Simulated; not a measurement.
EuSi2Pd2:

```
Eu Pd Si
1.0
    -2.11839    2.11839    4.97638
     2.11839   -2.11839    4.97638
     2.11839    2.11839   -4.97638
Eu Pd Si
1 2 2
Direct
  0.00000 0.00000 0.00000
  0.75000 0.25000 0.50000
  0.25000 0.75000 0.50000
  0.37845 0.37845 0.00000
  0.62155 0.62155 0.00000
```

The cell is a database's computed one.

Base run:

| Property | Result |
| --- | --- |
| Program | unnamed code |
| Functional | PBEsol |
| Potentials or basis | built-in PAW |
| Cutoff | 420 eV (not typed: the program's choice for these potentials) |
| k mesh | 7 × 7 × 7 |
| Occupations | fermi-dirac, width 0.05 eV |
| Spin | collinear spin, ferromagnetic start |
| Starting moments | [7.0, 0.0, 0.0, 0.0, 0.0] μB |
| Fixed moment | 7 μB |

Its results: pressure -3.8 GPa; site moments Eu +6.64; Pd +0.04; Si +0.01 μB; largest force 0.108 eV/Å.

Question: After a change of settings the same cell gave: pressure -2.7 GPa; site moments Eu +6.89; Pd +0.33; Si +0.14 μB; largest force 0.139 eV/Å. Which change was it?
A. fixed moment from 7 μB to 14 μB; moments at the start from [7.0, 0.0, 0.0, 0.0, 0.0] to [14.0, 0.0, 0.0, 0.0, 0.0]
B. fixed moment from 7 μB to 5.2 μB; moments at the start from [7.0, 0.0, 0.0, 0.0, 0.0] to [5.2, 0.0, 0.0, 0.0, 0.0]
C. fixed moment from 7 μB to 1.8 μB; moments at the start from [7.0, 0.0, 0.0, 0.0, 0.0] to [1.8, 0.0, 0.0, 0.0, 0.0]
D. fixed moment from 7 μB to 8.8 μB; moments at the start from [7.0, 0.0, 0.0, 0.0, 0.0] to [8.8, 0.0, 0.0, 0.0, 0.0]

Answer: D.

Caveats: the total moment is fixed, so each spin has its own Fermi level; the PAW data sets come from PBE, with cores solved anew for the run's functional, which leaves a small shift of forces and pressure; the thresholds are loose for stress.

Timing: 7 timed runs behind this (PBEsol single point; inputs of 5 atoms) took 7.3 to 60 s of wall time each (median 7.9 s), on 2 threads of Intel Xeon 6975P-C (Granite Rapids). Launch command: `dft run input.yaml --threads 2 --pin off --max-ram 5632MiB --backend cpu --events-out ev --progress --plain --runs-dir out`. The hosts were shared, so the times are rough. The program was a development build.
